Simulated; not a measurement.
**Charge transition levels of the Be on the B site in BN, term by term**

Theory: DFT PBE+D3(BJ), scalar-relativistic, plane waves, PAW. Run with 420 eV cutoff, 2×2×2 k-mesh, shifted by half a step, Gaussian smearing of 0.01 eV, collinear spin in charge 0 alone.

Host crystal, relaxed:

```
CELL_PARAMETERS angstrom
1.25306 0.72345 3.29488
-1.25306 0.72345 3.29488
0.00000 -1.44691 3.29488
ATOMIC_POSITIONS crystal
B 0.99970 0.99970 0.99970
N 0.33274 0.33274 0.33274
```

The Be on the B site was set at (0.000, 0.000, 0.000) of the host cell, in a supercell of 32 sites (287 Å³), relaxed at fixed cell in each charge q, from a start with the atoms near it displaced at random. The host's Kohn–Sham gap is 4.16 eV and its static dielectric constant 5.4 (mean). For each charge: the supercell's free energy over the neutral one with q electrons exchanged at the valence band top, F(q) − F(0) + qE_v; the image-charge term; and the term that aligns the potential far from the defect with the host's.

```
 q F(q) − F(0) + qE_v (eV) image charge (eV) alignment (eV)
+1                    0.364              0.606          -0.453
 0                    0.000              0.000           0.000
-1                   -0.172              0.606          -0.066
```

**Question.** Add the terms and find the levels between neighbouring charges, ε(q/q′) = [A(q′) − A(q)]/(q − q′), with and without the two corrections.

**Answer.** A(q): 0.517 eV for +1, 0.000 eV for 0, 0.368 eV for -1.
```json
{"level": "(+1/0)", "corrected (eV over E_v)": "-0.52", "uncorrected (eV)": "-0.36"}
{"level": "(0/-1)", "corrected (eV over E_v)": "0.37", "uncorrected (eV)": "-0.17"}
```

As a check, a point charge in a simple cubic cell of this volume has q²αe²/(2εL) = 0.571 q² eV (e² = 14.40 eV Å, α = 2.837, L = 6.59 Å); the shape of the real cell and the anisotropy of ε can change it somewhat. The term grows as q², so it pushes donor levels down and acceptor levels up. The program doubts the alignment for q = +1, -1, so levels beside it are uncertain by about that term.

**Question.** Which of these charges is lowest with the Fermi level at the valence band top, at mid-gap and at the conduction band bottom?

**Answer.** The line A(q) + qE_F that lies lowest gives the charge: 0 at E_F = 0.00 eV, -1 at E_F = 2.08 eV, -1 at E_F = 4.16 eV. (+1/0) falls outside this Kohn–Sham gap, so the change of charge isn't reached within it; the real gap is usually wider and may hold a localised level, while a level that comes from a carrier in the host's bands only marks the band edge and moves with it. In charge +1, 0 the cell has partly filled levels, from a carrier spread over the host's bands, a defect level that the small cell broadens into a band, or a degenerate defect level, so the levels beside it are doubtful. In charge +1 the extra carrier may sit in the host's bands, sampled away from their edge; a term of -0.52 eV would put the level beside it at that edge (it also undoes corrections that don't apply to a spread carrier) and isn't included above. Charges beyond those computed could lie lower near the band edges.

**Question.** The neutral defect forms at 3.48 eV with atoms taken from and returned to the elements. What are the formation energies at those three Fermi levels, and what share of sites would hold the defect at 1200 K with E_F at mid-gap, if the host still stood at that temperature?

**Answer.** E_f = E_f(0) + A(q) + qE_F = 3.48, 1.77, -0.31 eV. In the dilute limit the share is exp(−E_f/k_BT) = exp(−1.768/0.1034) = 3.8×10⁻⁸, leaving out degeneracy and vibrational entropy. A negative value marks a Fermi level that can't be reached at these chemical potentials: the defect would form first and pull it back. Both elements stand at their elemental potentials, a limit that the host or competing compounds often put out of reach. The small cell and the narrow Kohn–Sham gap leave errors of tenths of an eV or more, which change the share by orders of magnitude.

This form isn't the usual stable structure of the compound.

Wall times with 32 atoms in the input, where recorded: PBE+D3(BJ) single point, 1.3 s on 4 threads of Intel Xeon Platinum 8259CL (Skylake/Cascade Lake); PBE+D3(BJ) relaxation (3 runs), 5.4 to 16 s each on 4 threads of AMD EPYC 9R45 (Zen 5). Launch command: `dft run input.yaml --threads 4 --pin off --max-ram 10240MiB --backend cpu --events-out ev --progress --plain --runs-dir out`. Each time covers all that its run computed. The machines were shared with other jobs. The program was a development build.
